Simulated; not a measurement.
## TiMo under pressure: fit and missing row

TiMo, Cmmm, a = 3.142 Å, b = 4.619 Å, c = 4.243 Å. The structure is a Materials Project entry; whether it is the stable form wasn't checked. The program: PBEsol, PAW, 420 eV, Γ-centred 16×16×10 mesh on 2 atoms, Gaussian smearing 0.10 eV; no spin polarisation. Cell and atoms are relaxed at each pressure, and no other structure is tried, so the rows at high pressure may lie past a change of phase.

```
V (Å³/atom) P (GPa)
     12.433    60.01
     13.583    30.01
     14.362    14.98
          ?     7.99
     15.157     3.02
     15.393     0.00
     15.648    -3.01
```

Q: Take V0 = 15.393 Å³/atom, fit the third-order Birch–Murnaghan form to the other rows, and predict the missing volume.

A: With the Eulerian strain f = ½[(V0/V)^(2/3) − 1] and y = P/[3f(1 + 2f)^(5/2)], the form is the line y = B0 + 1.5 B0 (B0′ − 4) f. Rows (f, y): 0.07650, 183.2; 0.04349, 186.7; 0.02365, 188.1; 0.00518, 189.4; -0.00545, 189.2. Means f = 0.02867, y = 187.32; Σ(Δf)² = 0.004248, ΣΔfΔy = -0.3232; the slope is their ratio. y = 189.5 − 76.07 f GPa, so B0 = 189.5 GPa and B0′ = 4 + 2 × (-76.07)/(3 × 189.5) = 3.73. P = 7.99 GPa is met at f = 0.01324 (y = 188.49), so V = V0 (1 + 2f)^(−3/2) = 14.801 Å³/atom. The run gave 14.803 Å³/atom, so the fit is 0.002 Å³/atom too low, within the rms miss on the fitted rows (0.003 Å³/atom).

The mesh isn't the same in all rows (16×16×10, 18×18×10).

Timing: 7 of the runs behind this (inputs of 2 atoms) needed 46 to 91 s of wall time each (median 65 s), on one thread (processor not recorded). Among them: PBEsol cell relaxation, 91 s. Launch command: `dft run input.yaml --threads 1 --pin off --max-ram 1331MiB --backend cpu --events-out ev --progress --plain --runs-dir out`. The program was a development build.
